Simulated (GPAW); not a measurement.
# PrO2 (Fm-3m) in GPAW: equation of state

How stiff is PrO2 in PBE, and what volume does it want? The cell is scaled to several volumes.

Everything below comes from runs of GPAW 26.7.0. Logs are shortened: lines on timing, memory, paths and dates and some standing lists are left out, and cuts for length are marked. The log counts tension as positive stress, the text compression.

**1. Starting point**

Symmetry: Fm-3m, No. 225, cubic system. Conventional cell: a = 5.381 Å, b = 5.381 Å, c = 5.381 Å, α = 90.00°, β = 90.00°, γ = 90.00°. Around Pr (site symmetry m-3m) lie 8 O at 2.33 Å. O (site symmetry -43m) is surrounded by 4 Pr at 2.33 Å.

**2. Equation of state, PBE, collinear spin, ferromagnetic start**

run.py reads:

```python
from ase import Atoms
from ase.eos import EquationOfState
from ase.io import Trajectory
from ase.units import GPa
from gpaw import GPAW, PW

atoms = Atoms(['Pr', 'O', 'O'],
              cell=[[0.0, 2.6905, 2.6905],
                    [2.6905, 0.0, 2.6905],
                    [2.6905, 2.6905, 0.0]],
              scaled_positions=[[0.0, 0.0, 0.0],
                                [0.75, 0.75, 0.75],
                                [0.25, 0.25, 0.25]],
              pbc=True)
atoms.set_initial_magnetic_moments([2.0, 0.0, 0.0])

traj = Trajectory('eos.traj', 'w')
volumes, energies = [], []
for x in [0.94, 0.96, 0.98, 1.0, 1.02, 1.04, 1.06]:
    a = atoms.copy()
    a.set_cell(atoms.cell * x**(1 / 3), scale_atoms=True)
    calc = GPAW(mode=PW(800),
                xc='PBE',
                kpts={'size': (9, 9, 9), 'gamma': True},
                occupations={'name': 'fermi-dirac', 'width': 0.05},
                nbands=27,
                convergence={'density': 1e-05, 'energy': 1e-05},
                maxiter=150,
                txt=f'eos-{x:.2f}.txt')
    a.calc = calc
    energies.append(a.get_potential_energy(force_consistent=True))
    volumes.append(a.get_volume())
    p = -a.get_stress()[:3].mean() / GPa
    calc.write(f'eos-{x:.2f}.gpw')
    traj.write(a)
    print(f'{x:.2f} {volumes[-1]:10.4f} A^3 {energies[-1]:14.6f} eV {p:9.3f} GPa', flush=True)

v0, e0, B = EquationOfState(volumes, energies, eos='birchmurnaghan').fit()
print(f'V0 = {v0:.4f} A^3, E0 = {e0:.6f} eV, B0 = {B / GPa:.2f} GPa')
```

Potentials or basis: GPAW PAW data sets (gpaw-data 1.2.1), pw.

Started as:

```sh
$ OMP_NUM_THREADS=1 python run.py
```

What it wrote:

```text
__  _  _
 | _ |_)|_||  |
 |__||  | ||/\| - 26.7.0

Input parameters:
  mode=PW(ecut=800.0),
  convergence={'density': 1e-05, 'energy': 1e-05},
  kpts=MonkhorstPack(size=(9, 9, 9), gamma=True),
  maxiter=150,
  nbands=27,
  occupations=Occupations(name='fermi-dirac', width=0.05),
  xc=XC(name='PBE')

Diagonalizing LCAO Hamiltonian
Converting LCAO to pw mode

                    O

           O

       Pr

Atoms  # Å, Bohr magnetons
|   | symbol |        x |        y |        z |    initial magnetic moments |
|---|--------|----------|----------|----------|-----------------------------|
| 0 |     Pr | 0.000000 | 0.000000 | 0.000000 | ( 0.0000,  0.0000,  2.0000) |
| 1 |      O | 3.981206 | 3.981206 | 3.981206 | ( 0.0000,  0.0000,  0.0000) |
| 2 |      O | 1.327069 | 1.327069 | 1.327069 | ( 0.0000,  0.0000,  0.0000) |

Unit cell  # Å
| periodic |        x |        y |        z |  lengths |    angles |
|----------|----------|----------|----------|----------|-----------|
|      yes | 0.000000 | 2.654137 | 2.654137 | 3.753517 | 60.000000 |
|      yes | 2.654137 | 0.000000 | 2.654137 | 3.753517 | 60.000000 |
|      yes | 2.654137 | 2.654137 | 0.000000 | 3.753517 | 60.000000 |

Number of symmetries: 48
Symmetry operations  # r_c * U_cc + t_c -> r_c
|    | kind |            matrix            |
|----|------|------------------------------|
|  0 |  σ   |  1, 0, 0,  1, 0,-1,  1,-1, 0 |
|  1 |  C2  |  1, 0, 0,  1,-1, 0,  1, 0,-1 |
|  2 |  E   |  1, 0, 0,  0, 1, 0,  0, 0, 1 |
|  3 |  σ   |  1, 0, 0,  0, 0, 1,  0, 1, 0 |
|  4 |  C4  |  1, 0,-1,  1, 0, 0,  1,-1, 0 |
|  5 |  S6  |  1, 0,-1,  1,-1, 0,  1, 0, 0 |
|  6 |  σ   |  1, 0,-1,  0, 1,-1,  0, 0,-1 |
|  7 |  C3  |  1, 0,-1,  0, 0,-1,  0, 1,-1 |
|  8 |  S6  |  1,-1, 0,  1, 0, 0,  1, 0,-1 |
|  9 |  C4  |  1,-1, 0,  1, 0,-1,  1, 0, 0 |
| 10 |  C3  |  1,-1, 0,  0,-1, 1,  0,-1, 0 |
| 11 |  σ   |  1,-1, 0,  0,-1, 0,  0,-1, 1 |
| 12 |  σ   |  0, 1, 0,  1, 0, 0,  0, 0, 1 |
| 13 |  C4  |  0, 1, 0,  0, 1,-1, -1, 1, 0 |
| 14 |  C3  |  0, 1, 0,  0, 0, 1,  1, 0, 0 |
| 15 |  S6  |  0, 1, 0, -1, 1, 0,  0, 1,-1 |
| 16 |  C2  |  0, 1,-1,  1, 0,-1,  0, 0,-1 |
| 17 |  σ   |  0, 1,-1,  0, 1, 0, -1, 1, 0 |
| 18 |  S4  |  0, 1,-1,  0, 0,-1,  1, 0,-1 |
| 19 |  C4  |  0, 1,-1, -1, 1, 0,  0, 1, 0 |
| 20 |  C3  |  0, 0, 1,  1, 0, 0,  0, 1, 0 |
| 21 |  σ   |  0, 0, 1,  0, 1, 0,  1, 0, 0 |
| 22 |  S6  |  0, 0, 1,  0,-1, 1, -1, 0, 1 |
| 23 |  C4  |  0, 0, 1, -1, 0, 1,  0,-1, 1 |
| 24 |  S4  |  0, 0,-1,  1, 0,-1,  0, 1,-1 |
| 25 |  C3  |  0, 0,-1,  0, 1,-1,  1, 0,-1 |
| 26 |  C2  |  0, 0,-1,  0,-1, 0, -1, 0, 0 |
| 27 |  S6  |  0, 0,-1, -1, 0, 0,  0,-1, 0 |
| 28 |  S4  |  0,-1, 1,  1,-1, 0,  0,-1, 0 |
| 29 |  C4  |  0,-1, 1,  0, 0, 1, -1, 0, 1 |
| 30 |  C2  |  0,-1, 1,  0,-1, 0,  1,-1, 0 |
| 31 |  σ   |  0,-1, 1, -1, 0, 1,  0, 0, 1 |
| 32 |  C3  |  0,-1, 0,  1,-1, 0,  0,-1, 1 |
| 33 |  S6  |  0,-1, 0,  0, 0,-1, -1, 0, 0 |
| 34 |  S4  |  0,-1, 0,  0,-1, 1,  1,-1, 0 |
| 35 |  C2  |  0,-1, 0, -1, 0, 0,  0, 0,-1 |
| 36 |  C2  | -1, 1, 0,  0, 1, 0,  0, 1,-1 |
[... 103 lines left out ...]
    |   2p |  4.000 |      -9.029 |    0.598 |
    |    s |        |       3.251 |    0.688 |
    |    p |        |      18.182 |    0.598 |
    |    d |        |       0.000 |    0.619 |

    Using partial waves for O as LCAO basis

Reference energy: -255441.251791  # eV

eigensolver:
  PPCG
  Converge bands: occupied
  niter=2

density mixing:
  MSR1-Mixer
  Pratt-step length: 0.05
  Maximum mixing coefficient: 0.75
  Old densities: 10
  SVD Regularization: 0.005
  Good broyden scale: 1.0
  Trust region scale: 1.0
  Backstep threshold: 4.0
  History deletion threshold: 6.0
  Fourier metric: weight=20.0, sigma=0.015

occupation numbers:
  Fermi-Dirac:
    width: 0.0500  # eV

poisson solver:
  ecut: 6400.0  # eV

xc functional:
  name: PBE with 2 nearest neighbor stencil

convergence criteria:
- Maximum integral of absolute [dens]ity change: 1e-05 electrons / valence electron
- Maximum [total energy] change in last 3 cyles: 1e-05 eV / valence electron
- Maximum integral of absolute [eigenst]ate change: 4e-08 eV^2 / valence electron
maximum number of iterations: 150

SCF iterations
|iter     | |      energy | eigst |  dens |  magmom |
|---------|-|-------------|-------|-------|---------|
|iter:   1| |  -40.723265 | +0.18 |       |  +2.0014|
|iter:   2| |  -34.620870 | -1.58 | -0.55 |  +1.9092|
|iter:   3| |  -55.149922 | +0.65 | -0.61 |  +1.1705|
|iter:   4| |  -26.921076 | -0.35 | -0.09 |  +1.1437|
|iter:   5| |  -26.105519 | -2.24 | -1.03 |  +1.0837|
|iter:   6| |  -25.374642 | -1.77 | -1.16 |  +1.0081|
|iter:   7| |  -25.142714 | -2.53 | -1.39 |  +1.0027|
|iter:   8| |  -25.115954 | -3.38 | -1.57 |  +0.9962|
|iter:   9| |  -25.015407 | -2.76 | -1.61 |  +0.9979|
|iter:  10| |  -24.994240 | -3.03 | -1.92 |  +0.9974|
|iter:  11| |  -24.994018 | -4.44 | -2.45 |  +0.9971|
|iter:  12| |  -24.994273 | -5.25 | -2.83 |  +0.9986|
|iter:  13| |  -24.994159 | -5.78 | -2.97 |  +0.9994|
|iter:  14| |  -24.994176c| -5.65 | -3.33 |  +0.9997|
|iter:  15| |  -24.994173c| -7.20 | -3.89 |  +0.9999|
|iter:  16| |  -24.994175c| -7.87c| -4.16 |  +1.0000|
|iter:  17| |  -24.994175c| -8.08c| -4.88 |  +1.0000|
|iter:  18| |  -24.994175c| -9.35c| -5.76c|  +1.0000|

Converged in 18 steps
Energy contributions relative to reference atoms: (reference = -255441.251791)

Energy contributions:
  Kinetic:         -65.329844
  Coulomb:          46.771324
  Zero:              4.815575
  External:          0.000000
  Xc:              -11.212868
  Entropy:          -0.076726
  Spinorbit:         0.000000
  ----------------------------
  Free energy:     -25.032538
  Extrapolated:    -24.994175

dipole moment: (-34.341691, -34.341691, -34.341691)  # |e|*Ang

Total magnetic moment: (0.000000, 0.000000, 1.000004)

Local magnetic moments
|        x |        y |         z |
|----------|----------|-----------|
| 0.000000 | 0.000000 |  1.135175 |  # Pr   0
| 0.000000 | 0.000000 | -0.065918 |  # O    1
| 0.000000 | 0.000000 | -0.065918 |  # O    2

Fermi level: 10.559
Eigenvalues  # (at kpt = [0.000, 0.000, 0.000])
| band index |      eig [eV] | occ [0-1] |      eig [eV] | occ [0-1] |
|------------|---------------|-----------|---------------|-----------|
|          0 |       -24.873 |     1.000 |       -24.333 |     1.000 |
|        ... |               |           |               |           |
|          4 |        -6.075 |     1.000 |        -5.659 |     1.000 |
|          5 |        -6.075 |     1.000 |        -5.659 |     1.000 |
|          6 |         5.025 |     1.000 |         4.956 |     1.000 |
|          7 |         5.025 |     1.000 |         4.956 |     1.000 |
|          8 |         5.025 |     1.000 |         4.956 |     1.000 |
|          9 |         8.376 |     1.000 |         8.450 |     1.000 |
[... 8 lines left out ...]
|         18 |        11.550 |     0.000 |        12.237 |     0.000 |
|         19 |        15.364 |     0.000 |        15.594 |     0.000 |
|        ... |               |           |               |           |
|         26 |        25.538 |     0.000 |        25.647 |     0.000 |

No gap
No difference between direct/indirect transitions

Stress tensor  # eV/Ang^3
|         x |         y |         z |
|-----------|-----------|-----------|
| -0.087498 | -0.000000 | -0.000000 |
| -0.000000 | -0.087498 |  0.000000 |
| -0.000000 |  0.000000 | -0.087498 |

# Writing to eos-0.96.gpw (mode='')
```

It took 17 min on 1 thread of Arm Neoverse V1, shared host; peak memory 0.68 GiB.

Results:

```yaml
Equilibrium_volume: 13.41 Å³/atom
Bulk_modulus: 165 GPa
Pressure_derivative_of_the_bulk_modulus: 4.6
```

Energy against volume, from the lowest point:
| volume (Å³/atom) | energy (meV/atom) |
| --- | --- |
| 12.205 | 65.55 |
| 12.465 | 38.56 |
| 12.724 | 19.27 |
| 12.984 | 6.90 |
| 13.244 | 0.63 |
| 13.503 | 0.00 |
| 13.763 | 4.29 |

Caveat: one-centre terms of the f shell are cut off; the magnetic or orbital state may not be the lowest; spin-orbit coupling is left out, which moves the levels of the heavy elements; without U or exact exchange the f levels are misplaced, which can close gaps and shift moments and volumes.
